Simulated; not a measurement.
Mg5Se:

```xyz
6
Lattice="5.4205 -1.7205 0.0000 5.4205 1.7205 0.0000 -2.3905 0.0000 7.5514" Properties=species:S:1:pos:R:3 pbc="T T T"
Se    4.6410    0.0000    5.3126
Mg    1.4222    0.0000    5.0820
Mg    9.2141    0.0000    3.4314
Mg    6.4239    0.0000    2.2025
Mg    3.4319    0.0000    0.7904
Mg   -1.9870    0.0000    7.0939
```

The cell comes from a database or a generator and needn't be the stable form of this composition.

| Property | Result |
| --- | --- |
| Program | unnamed code |
| Task | relaxation of cell and atoms |
| Functional | PBEsol |
| Dispersion | D4 |
| Potentials or basis | built-in PAW |
| Cutoff | 420 eV (not typed: the program's choice for these potentials) |
| k mesh | 8 × 8 × 4 |
| Occupations | fermi-dirac, width 0.05 eV |
| Spin | no spin polarisation |

At the start: volume 23.47 Å³/atom.

**Question.** Where does the relaxation end?

**Answer.** It ends after 6 steps and the volume is 22.29 Å³/atom (-5.1 %); space group Cm (No. 8, to 0.05 Å).

Step by step:
| step | energy change (eV) | largest force (eV/Å) | volume (Å³) |
| --- | --- | --- | --- |
| 1 | 0.0000 | 0.1116 | 140.85 |
| 2 | -0.0454 | 0.0438 | 135.24 |
| 3 | -0.0491 | 0.0223 | 133.60 |
| 4 | -0.0497 | 0.0107 | 133.66 |
| 5 | -0.0499 | 0.0031 | 133.73 |
| 6 | -0.0497 | 0.0031 | 133.73 |

Final structure:
```
CELL_PARAMETERS angstrom
5.28040 -1.71438 0.04730
5.28040 1.71438 0.04730
-2.26282 0.00000 7.36596
ATOMIC_POSITIONS crystal
Se 0.58746 0.58746 0.70364
Mg 0.28352 0.28352 0.67164
Mg 0.95146 0.95146 0.45444
Mg 0.65505 0.65505 0.29498
Mg 0.33448 0.33448 0.10275
Mg 0.02135 0.02135 0.93923
```

Caveat: the plane-wave basis is chosen anew once the cell has moved, so the energies of steps on either side of that aren't comparable; pairwise dispersion overbinds metals, which lowers pressure and volume; the PAW data sets come from PBE, with cores solved anew for the run's functional, which leaves a small shift of forces and pressure.

Run time: the PBEsol+D4 cell relaxation behind this (6 atoms in its input) took 1.9 min on 2 threads of Intel Xeon Platinum 8375C (Ice Lake), with a peak memory of 0.67 GiB. Launch command: `dft run input.yaml --threads 2 --pin off --max-ram 5632MiB --backend cpu --events-out ev --progress --plain --runs-dir out`. The host was shared, so the time is rough. The program was a development build.
